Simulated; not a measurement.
SiO2:

```
Si O
1.0
     4.91497    0.00000    0.00000
    -2.45748    4.25649    0.00000
     0.00000    0.00000    5.43130
Si O
3 6
Cartesian
  2.3047 0.0000 1.8104
  -1.1523 1.9959 3.6209
  1.3051 2.2606 0.0000
  2.7648 2.4969 4.7892
  3.2374 0.6137 2.9788
  1.3702 1.1459 1.1683
  -1.0873 3.1105 2.4525
  0.7800 3.6428 0.6421
  0.3073 1.7596 4.2630
```

The cell comes from a database or a generator and needn't be the stable form of this composition.

| Quantity | Value |
| --- | --- |
| Program | unnamed code |
| Task | relaxation of cell and atoms |
| Functional | BLYP |
| Potentials or basis | built-in PAW |
| Cutoff | 420 eV (not typed: the program's choice for these potentials) |
| k mesh | 6 × 6 × 5 |
| Occupations | fermi-dirac, width 0.05 eV |
| Spin | no spin polarisation |

At the start: volume 12.63 Å³/atom.

**Question.** Where does the relaxation end?

**Answer.** It ends after 13 steps and the volume is 13.88 Å³/atom (+10.0 %); space group P3_121 (No. 152, to 0.05 Å).

The path:
| step | energy change (eV) | largest force (eV/Å) | volume (Å³) |
| --- | --- | --- | --- |
| 1 | 0.0000 | 0.2688 | 113.63 |
| 2 | -0.0591 | 0.1057 | 116.08 |
| 3 | -0.0753 | 0.0918 | 119.01 |
| 4 | -0.0812 | 0.0773 | 121.80 |
| 5 | -0.0817 | 0.0158 | 122.28 |
| 6 | -0.0818 | 0.0011 | 122.26 |
| 7 | -0.1402 | 0.0011 | 122.26 |
| 8 | -0.1377 | 0.0096 | 123.90 |
| 9 | -0.1349 | 0.0127 | 124.65 |
| 10 | -0.1348 | 0.0025 | 124.72 |
| 11 | -0.1458 | 0.0025 | 124.72 |
| 12 | -0.1449 | 0.0010 | 124.94 |
| 13 | -0.1458 | 0.0010 | 124.94 |

Final structure:
```
Si O
1.0
     5.08775    0.00000    0.00000
    -2.54387    4.40612    0.00000
     0.00000    0.00000    5.57332
Si O
3 6
Direct
  0.48521 0.00000 0.33333
  0.00000 0.48521 0.66667
  0.51479 0.51479 0.00000
  0.82190 0.58273 0.85796
  0.76083 0.17810 0.52463
  0.41727 0.23917 0.19129
  0.17810 0.76083 0.47537
  0.58273 0.82190 0.14204
  0.23917 0.41727 0.80871
```

Caveat: the plane-wave basis is chosen anew once the cell has moved, so the energies of steps on either side of that aren't comparable; the pressure holds a Pulay correction of +0.7 GPa for the finite cutoff; the PAW data sets come from PBE, with cores solved anew for the run's functional, which leaves a small shift of forces and pressure.

Timing: the BLYP cell relaxation behind this (9 atoms in its input) took 42 s on 4 threads of Arm Neoverse V1, with a peak memory of 0.44 GiB. The command was `dft run input.yaml --threads 4 --pin off --max-ram 11264MiB --backend cpu --events-out ev --progress --plain --runs-dir out`. The host was shared, and the program was a development build.
